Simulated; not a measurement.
# Li3Sb (Fm-3m): notebook

Runs on Li3Sb. Level: PBE. Tasks: Born charges and dielectric tensor, phonons.

Program: an electronic-structure code. These are calculated values, not measurements. Logs are shortened: lines on timing, memory, paths and dates and some standing lists are left out, and cuts for length are marked.

## (1) The structure

The structure is cubic, space group Fm-3m (No. 225). Conventional cell: a = 6.545 Å, b = 6.545 Å, c = 6.545 Å, α = 90.00°, β = 90.00°, γ = 90.00°. Sb (site symmetry m-3m) has 8 Li at 2.83 Å as nearest neighbours. Around Li (site symmetry -43m) lie 4 Sb at 2.83 Å and 4 Li at 2.83 Å. Li (site symmetry m-3m) is surrounded by 8 Li at 2.83 Å.

The cell comes from a database or a generator and needn't be the stable form of this composition.

## (2) Born charges and dielectric tensor, PBE

input.yaml

```yaml
crystal:
  lattice:
    - [0.0, 3.2724613356, 3.2724613356]
    - [3.2724613356, 0.0, 3.2724613356]
    - [3.2724613356, 3.2724613356, 0.0]
  atoms:
    - { symbol: Sb, position: [0.0, 0.0, 0.0] }
    - { symbol: Li, position: [0.25, 0.25, 0.25] }
    - { symbol: Li, position: [0.75, 0.75, 0.75] }
    - { symbol: Li, position: [0.5, 0.5, 0.5] }
hamiltonian:
  xc: pbe
  pseudopotentials: { kind: paw }
kpoints:
  mp_grid: { grid: [6, 6, 6] }
scf:
  occupations: { method: fixed }
output:
  eigenvalues: true
dielectric:
  method: response
```

Potentials or basis: built-in PAW.

Launch:

```bash
dft run input.yaml --threads 2 --pin off --max-ram 5632MiB --backend cpu --events-out ev --progress --plain --runs-dir out
```

The log of the run:

```text
Warning: RAYON_NUM_THREADS=2 ignored (pool sized by the plan → 2); use --threads N
Engine: dft, aarch64-unknown-linux-gnu
Pseudopotentials: kind: paw
Pseudopotential: Sb, paw, valence charge 15, recommended cutoff 420 eV (normal), Sb.paw
Pseudopotential: Li, paw, valence charge 3, recommended cutoff 420 eV (normal), Li.paw
Functional definition: PBE
  parameter kappa = 0.804
  parameter beta = 0.06672455060314922
  exchange = pbe_x(kappa = kappa, mu = beta*pi^2/3)
  correlation = pbe_c(beta = beta)
Crystal: 4 atoms, lattice volume = 70.090 Å³
Basis set: ecut = 420 eV, 1363 PW (Γ), exchange–correlation on 64×64×64 points (8 copies of the dense FFT grid, shifted against one another)
Bands: 16, of which v1, the nominal top of the filled ones, is band 12 counted from 1 (11 counted from 0)
Symmetry: 48 space group operations
k-points: 30 of 216 (irreducible under 8 space group operations, time reversal used)
Non-local potential: Sb, projectors of the file, l = 0: 2, l = 1: 2, l = 2: 2, l = 3: 2
Non-local potential: Li, projectors of the file, l = 0: 3, l = 1: 2, l = 2: 1
PAW form: soft (Blöchl's): semilocal exchange-correlation on the pseudo side does not see the compensation charge
PAW one-centre angular grid: Sb, 590 points (default); XC on 64 Gauss nodes
PAW one-centre angular grid: Li, 110 points (default); XC on 64 Gauss nodes
Initial density: superposition of atomic densities (neutral atoms: chi_scale 0, normalization atom), corrected by the library's trained network
Initial wavefunctions: pseudopotential atomic-orbital guess
Functional: x = pbe(κ = 0.804, μ = 0.2195149727645171), c = pbe(β = 0.06672455060314922)
SCF iter   1: F=—  HF=-7101.121481 eV  |F-HF|=—  |Δ(HF+E_count)|=         —  Δρ=2.52e-3  dr2=1.05e-2  ethr=1.77e-3  ⟨swp⟩=4.9  Hψ=2058  notcnv=0  defer=53
preconditioner: auto → none  [insulator: Δε(μ)=0.660 eV  Ē_g=7.414 eV  n_scr=14 (ndim 8)  ℏωp=12.5 eV  f_vac=0.000  ε∞_Penn≈3.9]
SCF iter   2: F=—  HF=-7101.116888 eV  |F-HF|=—  |Δ(HF+E_count)|=   4.59e-3  Δρ=7.68e-4  dr2=4.88e-4  ethr=4.36e-5  ⟨swp⟩=2.4  Hψ=894  notcnv=0  defer=56
SCF iter   3: F=—  HF=-7101.116931 eV  |F-HF|=—  |Δ(HF+E_count)|=   4.25e-5  Δρ=2.67e-4  dr2=2.86e-5  ethr=2.03e-6  ⟨swp⟩=2.0  Hψ=656  notcnv=0  defer=56
SCF iter   4: F=—  HF=-7101.116952 eV  |F-HF|=—  |Δ(HF+E_count)|=   2.18e-5  Δρ=9.21e-5  dr2=1.11e-5  ethr=1.19e-7  ⟨swp⟩=2.0  Hψ=750  notcnv=0  defer=14
SCF iter   5: F=—  HF=-7101.116946 eV  |F-HF|=—  |Δ(HF+E_count)|=   6.65e-6  Δρ=5.82e-5  dr2=4.50e-6  ethr=4.62e-8  ⟨swp⟩=1.1  Hψ=505  notcnv=0
SCF iter   6: F=—  HF=-7101.116945 eV  |F-HF|=—  |Δ(HF+E_count)|=   1.15e-6  Δρ=8.99e-6  dr2=1.28e-7  ethr=1.87e-8  ⟨swp⟩=2.0  Hψ=750  notcnv=0
SCF iter   7: F=—  HF=-7101.116943 eV  |F-HF|=—  |Δ(HF+E_count)|=   1.48e-6  Δρ=1.29e-6  dr2=2.28e-9  ethr=5.35e-10  ⟨swp⟩=3.0  Hψ=754  notcnv=0
SCF iter   8: F=-7101.116943 eV  HF=-7101.116943 eV  |F-HF|=9.09e-13  |Δ(HF+E_count)|=  6.54e-10  Δρ=3.24e-8  dr2=4.02e-13  ethr=1.00e-12  ⟨swp⟩=2.7  Hψ=1999  notcnv=0
SCF 1 converged in 8 iterations: F = -7101.116943 eV  dr2 = 4.02e-13
NSCF: frozen V_eff on 9 k-points
DFPT response loops at Γ: preconditioner auto → none (the input reference at scf.mixing.eps_inf says where Resta's filter doesn't serve); β = 0.50; Broyden in place of MSR1
── the response to a field inside a basis, on 6×6×6 k-points: an SCF that follows is theirs, and a resumed run solves both again ──
Bands: 13, of which v1, the nominal top of the filled ones, is band 12 counted from 1 (11 counted from 0)
k-points: 28 of 216 (irreducible under 12 space group operations)
Initial density: handed on by an earlier stage of this run
Initial wavefunctions: pseudopotential atomic-orbital guess (no wavefunctions were taken with the density)
Eigensolver: Dense (28 Hₖ)
SCF iter   1: F=—  HF=-7101.121086 eV  |F-HF|=—  |Δ(HF+E_count)|=         —  Δρ=1.66e-4  dr2=3.10e-5  ethr=1.00e-1
preconditioner: auto → none  [insulator: Δε(μ)=0.970 eV  Ē_g=5.805 eV  n_scr=14 (ndim 8)  ℏωp=12.5 eV  f_vac=0.000  ε∞_Penn≈5.7]
SCF iter   2: F=—  HF=-7101.121080 eV  |F-HF|=—  |Δ(HF+E_count)|=   5.66e-6  Δρ=6.04e-5  dr2=1.33e-6  ethr=1.29e-7
SCF iter   3: F=—  HF=-7101.121080 eV  |F-HF|=—  |Δ(HF+E_count)|=   4.24e-7  Δρ=2.98e-5  dr2=3.02e-7  ethr=5.53e-9
SCF iter   4: F=-7101.121081 eV  HF=-7101.121081 eV  |F-HF|=4.93e-9  |Δ(HF+E_count)|=   1.75e-7  Δρ=4.57e-6  dr2=5.01e-9  ethr=1.26e-9
SCF 1 converged in 4 iterations: F = -7101.121081 eV  dr2 = 5.01e-9
DFPT response loops at Γ: mixed as the last ones told, above
SCF converged after 8 iterations
Free energy (F): -7101.116943 eV
Harris-Foulkes:  -7101.116943 eV  (|F-HF|=9.09e-13)
Internal energy: -7101.116943 eV  (E = F + TS)
E sigma→0 (E₀):  -7101.116943 eV
Fermi energy:    5.571390 eV
--- Per-component energies (eV) ---
  E_band       = -452.447526
  E_kinetic    = 274.274880
  E_local      = -2157.493011  (includes V_loc(G=0)·N_el)
  E_nonlocal   = 263.917471
  E_hartree    = 921.154468
  E_xc         = -171.422693
  E_vxc        = -138.954862  (∫ρ·V_xc dr)
  E_paw        = -4640.533957  (= ΣΔE_a)
  E_vpaw       = -536.500954  (= ΣTr[D̂ρ^β])
  E_aug_tail   = 0.000035  (compensation charges beyond the density's cutoff)
  E_ewald      = -1591.014136
  E_smearing   = -0.000000  (= −TS)
  E_closure    = 0.000000  (closes the sum)
  Σ components = -7101.116943   (vs F -7101.116943, Δ=0.00e0)
--- Band table (eV; the first three rows and the last of 30) ---
  k-point 0: bands = ["-41.3507", "-40.4759", "-40.4672", "-22.3039", "-22.3039", "-22.3039", "-22.2922", "-22.2922", "-3.7339", "5.5714", "5.5714", "5.5714", "7.8735", "8.5561", "8.5561", "8.5561"]
  k-point 1: bands = ["-41.3506", "-40.4753", "-40.4678", "-22.3035", "-22.3035", "-22.3035", "-22.2922", "-22.2922", "-3.5927", "4.0887", "5.3444", "5.3444", "8.0747", "8.8376", "8.8376", "9.9175"]
  k-point 2: bands = ["-41.3504", "-40.4738", "-40.4694", "-22.3029", "-22.3029", "-22.3027", "-22.2921", "-22.2921", "-3.2578", "2.4231", "5.0374", "5.0374", "7.9632", "8.1613", "8.1613", "11.0877"]
  k-point 29: bands = ["-41.3502", "-40.4724", "-40.4709", "-22.3029", "-22.3017", "-22.3011", "-22.2927", "-22.2914", "-2.7772", "2.4555", "3.0325", "3.1470", "7.4709", "9.5716", "10.1735", "11.8773"]
--- Dielectric response (ions clamped): 3 representative field directions + reference, inside a basis on a mesh of 216 k-points (Σ response iterations 15) ---
  ε∞ (high-frequency dielectric tensor):
       10.151647     0.000000     0.000000
        0.000000    10.151647    -0.000000
        0.000000    -0.000000    10.151647
  Born effective charges Z* (e; rows j = field, columns β = displacement):
    site 0:
        -2.89428   -0.00000   -0.00000
         0.00000   -2.89428    0.00000
         0.00000   -0.00000   -2.89428
    site 1:
         0.71437    0.00000   -0.00000
        -0.00000    0.71437   -0.00000
        -0.00000    0.00000    0.71437
    site 2:
         0.71437    0.00000    0.00000
        -0.00000    0.71437   -0.00000
        -0.00000    0.00000    0.71437
    site 3:
         1.46554   -0.00000    0.00000
        -0.00000    1.46554   -0.00000
        -0.00000    0.00000    1.46554
  Z* charge neutrality: 2.390e-3 e pre-enforcement
  solved inside a basis spanned on kpoints, on 6×6×6 k-points, its susceptibility summed on 10×10×10: ε∞ is read to err by 3.1e-2, Z* by 1.7e-2 e (field_mesh: kpoints solves on kpoints); Z* is corrected for what the basis lacks
```

Wall time 24 s (2 threads of Arm Neoverse V1, shared host); peak memory 0.46 GiB.

Results:

* Free energy: -7101.1169 eV
* Band gap on the k mesh: 0.72 eV, indirect (least direct gap 2.30 eV)
* Electronic dielectric tensor (diagonal): 10.15
* Born charges (mean of the diagonal): Sb -2.89; Li +0.71, +1.47 e

Electronic dielectric tensor:
```
10.15  0.00  0.00
 0.00 10.15  0.00
 0.00  0.00 10.15
```

Born effective charge tensors (e):
atom 1, Sb
```
-2.89  0.00  0.00
 0.00 -2.89  0.00
 0.00  0.00 -2.89
```
atom 2, Li
```
0.71 0.00 0.00
0.00 0.71 0.00
0.00 0.00 0.71
```
atom 3, Li
```
0.71 0.00 0.00
0.00 0.71 0.00
0.00 0.00 0.71
```
atom 4, Li
```
1.47 0.00 0.00
0.00 1.47 0.00
0.00 0.00 1.47
```

Caveat: spin-orbit coupling is left out, which moves the levels of the heavy elements. A hybrid or GW would open this gap; PBE tends to underestimate it.

## (3) Phonons, PBE

input.yaml, as its differences from that of step 2:

```diff
@@ -17,5 +17,5 @@
   occupations: { method: fixed }
-output:
-  eigenvalues: true
-dielectric:
-  method: response
+phonons:
+  method: dfpt
+  dielectric: true
+  rigid_motions: translations
```

Potentials or basis: built-in PAW.

Launch:

```bash
dft run input.yaml --threads 2 --pin off --max-ram 5632MiB --backend cpu --events-out ev --progress --plain --runs-dir out
```

The log of the run:

```text
Warning: RAYON_NUM_THREADS=2 ignored (pool sized by the plan → 2); use --threads N
[... 9 set-up lines as earlier in the session ...]
Crystal: 4 atoms, lattice volume = 70.090 Å³
Basis set: ecut = 420 eV, 1363 PW (Γ), exchange–correlation on 64×64×64 points (8 copies of the dense FFT grid, shifted against one another)
Bands: 16, of which v1, the nominal top of the filled ones, is band 12 counted from 1 (11 counted from 0)
[... 1 set-up line as earlier in the session ...]
k-points: 46 of 216 (irreducible under 4 space group operations, time reversal used)
[... 5 set-up lines as earlier in the session ...]
[... 90 lines left out ...]
        -0.00000   -0.00000    1.46554
  Z* charge neutrality: 2.387e-3 e pre-enforcement
  solved inside a basis spanned on kpoints, on 6×6×6 k-points, its susceptibility summed on 10×10×10: ε∞ is read to err by 3.1e-2, Z* by 1.7e-2 e (field_mesh: kpoints solves on kpoints); Z* is corrected for what the basis lacks
  optical modes at Γ without the LO–TO term, one row a degenerate level:
      ω (cm⁻¹)  modes    IR ((D/Å)²/amu)
        165.72      3            35.1104
        328.52      3             0.0000
        331.38      3             1.2502
  optical modes at Γ + LO–TO along q̂ = [1.0000, 0.0000, 0.0000]:
      ω (cm⁻¹)  modes    IR ((D/Å)²/amu)
        165.72      2            23.4069
        248.31      1            10.9229
        328.52      3             0.0000
        331.38      2             0.8334
        334.58      1             1.1972
  optical modes at Γ + LO–TO along q̂ = [0.0000, 1.0000, 0.0000]:
      ω (cm⁻¹)  modes    IR ((D/Å)²/amu)
        165.72      2            23.4069
        248.31      1            10.9229
        328.52      3             0.0000
        331.38      2             0.8334
        334.58      1             1.1972
  optical modes at Γ + LO–TO along q̂ = [0.0000, 0.0000, 1.0000]:
      ω (cm⁻¹)  modes    IR ((D/Å)²/amu)
        165.72      2            23.4069
        248.31      1            10.9229
        328.52      3             0.0000
        331.38      2             0.8334
        334.58      1             1.1972
```

second_order_force_constants.tsv:

```text
# format = dft-second-order-force-constants/2
[... 87 lines left out ...]
1	1	0	0	0	1	2.4953255601015947e0	1.31271385009434e-30	2.005021467436738e-30	1.3127138500943398e-30	2.4953255601015947e0	-3.169823897802139e-30	2.005021467436738e-30	-3.169823897802138e-30	2.4953255601015947e0
[... 8 lines left out ...]
3	2	0	0	0	2	-6.170976380375905e-1	2.881191196803304e-31	-1.3250398017384185e-31	-3.826180822849308e-31	-6.170976380375907e-1	3.977687311807771e-31	-6.060259558338499e-32	-1.4919537302519789e-31	-6.170976380375908e-1
3	3	0	0	0	3	1.090643971521435e0	4.5195156028287105e-32	1.0477058897466559e-31	4.5195156028287105e-32	1.090643971521435e0	-1.910522504832137e-31	1.0477058897466563e-31	-1.9105225048321393e-31	1.0906439715214353e0
```

It took 36 s on 2 threads of Arm Neoverse V1, shared host; peak memory 0.54 GiB.

What came out:

```yaml
Free_energy: -7101.1169 eV
Band_gap_on_the_k_mesh: 0.72 eV, indirect (least direct gap 2.30 eV)
Highest_phonon_frequency_at_Γ_LO-TO_splitting_left_out: 331 cm⁻¹
```

Levels at points of the mesh, in eV from the valence-band top:
| k point | band 10 | band 11 | band 12 | band 13 | band 14 | band 15 |
| --- | --- | --- | --- | --- | --- | --- |
| (0.00, 0.00, 0.00) | 0.00 | 0.00 | 0.00 | 2.30 | 2.98 | 2.98 |
| (0.00, 0.00, -0.50) | -3.82 | -0.65 | -0.65 | 2.23 | 2.23 | 2.34 |
| (0.00, -0.50, -0.50) | -3.35 | -2.16 | -2.16 | 0.72 | 3.03 | 7.01 |
| (-0.50, 0.00, 0.00) | -3.82 | -0.65 | -0.65 | 2.23 | 2.23 | 2.34 |
| (-0.50, 0.00, -0.50) | -3.35 | -2.16 | -2.16 | 0.72 | 3.03 | 7.01 |

Phonon frequencies in cm⁻¹ (negative: imaginary):
```csv
q point,frequencies
"(0.000, 0.000, 0.000)",0 0 0 166 166 166 329 329 329 331 331 331
```

Caveat: spin-orbit coupling is left out, which moves the levels of the heavy elements. A k mesh can miss the band edges.
